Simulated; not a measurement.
NbB₂, DFT, PBEsol, PAW with the program's default frozen-core files, scalar-relativistic, run on 1 thread of Arm Neoverse V1 on a shared host.

The geometry is COD entry 1510778, unchecked; take it as a test cell. The listed cell was then made from it by scaling, straining or moving an atom.

Command: `dft run input.yaml --threads 1 --pin off --max-ram 4096MiB --backend cpu --events-out ev --progress --plain --runs-dir out`

```yaml
crystal:
  lattice:
    - [3.1100004305, 0.0, 0.0]
    - [-1.5550002153, 2.6933393786, 0.0]
    - [0.0, 0.0, 3.3027]
  atoms:
    - { symbol: Nb, position: [0.0, 0.0, 0.0] }
    - { symbol: B, position: [0.3333333333, 0.6666666667, 0.5] }
    - { symbol: B, position: [0.6666666667, 0.3333333333, 0.5] }
kpoints:
  mp_grid: { grid: [15, 15, 13] }
scf:
  occupations: { method: fermi_dirac, width: 0.08 }
hamiltonian:
  xc: pbesol
  pseudopotentials: { kind: paw }
output:
  forces: true
  stress: true
  eigenvalues: true
  efg: { contact_densities: true }
```

(1) How large is the problem that the program sets up?

(2) About how long does it take, and how much memory does it use?

(3) And the same cell and mesh by crystal-made all-electron datasets, asked for forces, stress, eigenvalues, efg, on the same hardware?

## Answers

(1) 189 irreducible k-points, 551 plane waves at Γ, 14 bands.

(2) 5.7 s of wall time for 6 SCF iterations, with a peak of 0.38 GiB. Times on shared machines scatter by tens of per cent.

(3) 20 s, peak memory 0.54 GiB.
